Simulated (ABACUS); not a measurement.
A run of ABACUS 3.10.1 is set up as follows.

File INPUT:

```
INPUT_PARAMETERS
suffix              Cl
calculation         cell-relax
basis_type          pw
pseudo_dir          ./
symmetry            1
dft_functional      pbe
ecutwfc             58
pseudo_rcut         7
nspin               1
nbands              18
ks_solver           dav
smearing_method     fd
smearing_sigma      0.00367493
scf_thr             1e-08
scf_nmax            100
mixing_type         broyden
mixing_beta         0.7
cal_force           1
cal_stress          1
relax_nmax          60
force_thr_ev        0.01
relax_method        cg
out_stru            1
stress_thr          1
press1              200
press2              200
press3              200
kpar                4
```

Contents of STRU:

```
ATOMIC_SPECIES
Cl 35.4500 Cl.upf

LATTICE_CONSTANT
7.3075308520

LATTICE_VECTORS
0.8132964174 -0.5818495832 0.0000000000
0.8132964174 0.5818495832 0.0000000000
0.0000000000 0.0000000000 2.1231044791

ATOMIC_POSITIONS
Cartesian

Cl
0.0
4
0.8132964174 0.1512808916 0.8492417916 1 1 1
0.8132964174 0.4305686916 1.9107940312 1 1 1
0.8132964174 -0.1512808916 1.2738626875 1 1 1
0.8132964174 -0.4305686916 0.2123104479 1 1 1
```

Contents of KPT:

```
K_POINTS
0
Gamma
5 5 3 0 0 0
```

Potentials or basis: PseudoDojo NC SR 0.4.1 PBE standard, plane waves.

The run is started by

```console
$ OMP_NUM_THREADS=1 mpirun -np 4 abacus > log
```

Q: Estimate the relaxed cell.

A: a = 3.156 Å, b = 3.156 Å, c = 7.434 Å, α = 90.00°, β = 90.00°, γ = 66.23°.

Q: Predict the relaxed volume.

A: 16.94 Å³/atom.

Step by step:
```tsv
step	energy change (eV)	largest force (eV/Å)	pressure (GPa)	volume (Å³)
1	0.0000	0.0942	0.59	116.19
2	5.9889	14.4963	61.04	65.01
3	0.9146	4.1131	13.26	90.45
4	1.4118	5.4359	18.24	85.41
5	4.7903	1.2293	52.00	54.31
6	1.8615	1.6758	24.48	68.17
7	2.0962	1.2347	26.62	66.00
8	3.1229	0.3844	36.13	59.98
9	1.4698	0.8690	12.79	71.29
10	1.5285	0.8262	13.75	70.60
11	1.5285	0.8258	13.75	70.60
12	1.5285	0.8268	13.76	70.60
13	2.1869	1.0459	27.93	65.04
14	1.7382	0.1468	19.79	67.82
15	1.7784	0.1006	20.66	67.48
16	1.7146	0.0903	20.18	67.90
17	1.6013	0.1485	19.32	68.74
18	1.6370	0.0278	19.43	68.37
19	1.6886	0.1037	19.64	67.93
20	1.7610	0.0518	20.82	67.33
21	1.7440	0.0456	20.55	67.47
22	1.7401	0.0514	20.43	67.48
23	1.7349	0.0664	20.16	67.51
24	1.7150	0.0447	20.04	67.66
25	1.6931	0.0186	19.90	67.83
26	1.7073	0.0206	20.12	67.72
27	1.7052	0.0190	20.09	67.73
28	1.7027	0.0177	19.99	67.75
29	1.7027	0.0140	20.00	67.75
30	1.7031	0.0063	20.05	67.75
```

Caveat: the volume moved by over 15 %.

Run time: the PBE cell relaxation behind this (4 atoms in its input) took 6.2 min (wall time) on 4 MPI ranks of AMD EPYC (Zen 3). The host was shared with other jobs.
